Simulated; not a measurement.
## What moves the pressure of LiAg?

```
CELL_PARAMETERS angstrom
3.16800 0.00000 0.00000
0.00000 3.16800 0.00000
0.00000 0.00000 3.16800
ATOMIC_POSITIONS crystal
Li 0.00000 0.00000 0.00000
Ag 0.50000 0.50000 0.50000
```

Atom numbers follow the list: Li1, Ag2.

The conventional cell has a = 3.168 Å, b = 3.168 Å, c = 3.168 Å, α = 90.00°, β = 90.00°, γ = 90.00°. Li (atom 1) is surrounded by 8 Ag at 2.74 Å. Ag (atom 2) has 8 Li at 2.74 Å as nearest neighbours.

The cell is COD entry 9008815, as deposited and not checked against the literature; nothing was relaxed.

All numbers below come from DFT, PBE, all-electron LAPW, scalar-relativistic.

The runs use a Γ-centred 13×13×13 k mesh, Fermi–Dirac smearing of 0.05 eV, basis error target 0.5 meV/atom, no spin polarisation.

In this reference run the pressure is 0.4 GPa (positive in compression). Each change below is made alone, on the same k mesh, with fractional coordinates held unless an atom is moved; x, y and z are the Cartesian axes.

Problem. Order the changes by the shift of the pressure, most negative first.
A. functional r2scan
B. functional pbesol
C. functional lda
D. z strained by +3 % at fixed volume
E. no relativity
F. volume scaled by 0.97

Solution. C (-5.6 GPa), B (-2.8 GPa), A (-1.4 GPa), D (0.0 GPa), F (+1.4 GPa), E (+3.0 GPa).

Run times: 7 timed runs behind this (inputs of 2 atoms) needed 6.4 to 15 s of wall time each (median 8.4 s), on one thread (processor not recorded). The program was a development build.
